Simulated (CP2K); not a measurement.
The system is CoO.

```
Co O
1.0
     3.16379    0.00000    0.00000
     1.54099    2.76314    0.00000
     1.54099    0.90503    2.61072
Co O
1 1
Direct
  0.99898 0.99898 0.99898
  0.75102 0.75102 0.75102
```

Measurements of this composition are mostly on another form, of space group No. 225.

Program: CP2K 2026.2. Alike in all runs: task band structure; spin collinear, ferromagnetic start; cell as given; k mesh 10 × 10 × 10.

Problem. Order these runs on this cell by their pressure, lowest first.
A. level PBEsol; potentials or basis POTENTIAL_UZH Co GTH-PBE-q17, O GTH-PBE-q6; TZVP-MOLOPT-PBE-GTH basis; smearing fermi-dirac 0.05 eV; EPS_DEFAULT 1.0E-10; NGRIDS 4; points a segment of the path (NPOINTS) 10; bands added on the path 6; CUTOFF of the grids 850 Ry
B. level PBE; potentials or basis POTENTIAL_UZH Co GTH-PBE-q17, O GTH-PBE-q6; TZVP-MOLOPT-PBE-GTH basis; smearing fermi-dirac 0.0259 eV; EPS_DEFAULT 1.0E-9; NGRIDS 4; points a segment of the path (NPOINTS) 6; bands added on the path 6; CUTOFF of the grids 850 Ry
C. level LDA; potentials or basis GTH_POTENTIALS Co GTH-PADE-q17, O GTH-PADE-q6; TZVP-MOLOPT-PBE-GTH basis; smearing fermi-dirac 0.05 eV; EPS_DEFAULT 1.0E-10; NGRIDS 5; points a segment of the path (NPOINTS) 8; bands added on the path 6; CUTOFF of the grids 850 Ry
D. level r2SCAN; potentials or basis POTENTIAL_UZH Co GTH-SCAN-q17, O GTH-SCAN-q6; TZVP-MOLOPT-SCAN-GTH basis; smearing fermi-dirac 0.0259 eV; EPS_DEFAULT 1.0E-9; NGRIDS 4; points a segment of the path (NPOINTS) 6; bands added on the path 4; CUTOFF of the grids 1250 Ry

Solution. C (-13.1 GPa), A (-4.9 GPa), B (3.1 GPa), D (5.8 GPa).

Caveats: the basis of atomic orbitals isn't converged, which shifts pressures, moduli and gaps; a cell with one magnetic atom can't hold antiferromagnetic order, which such compounds often take; the potentials were made for another functional, which shifts forces and pressure (some runs).

Wall-clock times with 2 atoms in the input: PBE band structure, 2 min; PBEsol band structure, 2.7 min; LDA band structure, 3.6 min; r2SCAN band structure, 4.8 min. They ran on one thread of Arm Neoverse V2. Launch command: `OMP_NUM_THREADS=1 cp2k.psmp -i coo_bands.inp -o coo_bands.out`. Each time covers all that its run computed. The hosts were shared, so the times are rough.
